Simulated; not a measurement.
# HfS2 under changes of volume

One of the cells (23.157 Å³/atom); the others are scaled copies at fixed shape and fractional positions:

```
Hf S
1.0
     3.63966    0.00000    0.00000
    -1.81983    3.15204    0.00000
     0.00000    0.00000    6.05556
Hf S
1 2
Direct
  0.00000 0.00000 0.00000
  0.33333 0.66667 0.23605
  0.66667 0.33333 0.76395
```

The cell is a database's computed one.

| Property | Result |
| --- | --- |
| Program | unnamed code |
| Functional | PBEsol |
| Potentials or basis | all-electron LAPW, scalar-relativistic |
| Cutoff | 234 eV (chosen from the basis error) |
| Basis error allowed | 0.002 eV/atom |
| k mesh | 8 × 8 × 5 |
| Occupations | fermi-dirac, width 0.05 eV |
| Spin | no spin polarisation |

```tsv
volume (Å³/atom)	energy over the lowest point (meV/atom)	pressure (GPa)	gap on the mesh (eV)	largest force (eV/Å)
21.768	?	?	?	?
22.231	4.42	2.6	1.06	0.510
22.694	0.00	0.5	1.09	0.240
23.157	1.44	-1.4	1.11	0.011
23.620	8.16	-3.2	1.14	0.244
24.084	19.62	-4.7	1.15	0.461
24.547	35.37	-6.1	1.17	0.663
```

Question: What does the run at 21.768 Å³/atom give?

Answer: Energy over the lowest point 15.26 meV/atom; pressure 4.9 GPa; gap on the mesh 1.03 eV; largest force 0.800 eV/Å.

Worked out: A Birch-Murnaghan fit of order 3 (a polynomial in V^(-2/3)) to the other rows has its minimum at 22.81 Å³/atom with B0 = V·E''(V) = 97 GPa and B' = 4.2 at fixed shape and positions, which overstates the stiffness. It gives 15.34 meV/atom at 21.768 Å³/atom, against the run's 15.26, and -dE/dV = 5.0 GPa, against 4.9. A parabola through the other rows of the gap, of slope 1.6 eV per unit of ln V there, extrapolates to 1.03 eV, against the run's 1.03.

Energies are extrapolated to zero smearing.

Caveats: spin-orbit coupling is left out, which moves the levels of the heavy elements; an odd mesh through Γ misses points on the zone boundary, where band edges often lie; this functional lacks dispersion, which binds the layers, so the pressure and a relaxed spacing across them are unreliable.

Cost: 7 timed runs behind this (PBEsol single point; inputs of 3 atoms) needed 3.7 to 3.9 s of wall time each (median 3.8 s), on 2 threads of AMD EPYC 9R45 (Zen 5). Launch command: `dft run input.yaml --threads 2 --pin off --max-ram 6144MiB --backend cpu --events-out ev --progress --plain --runs-dir out`. The hosts were shared with other jobs. The program was a development build.
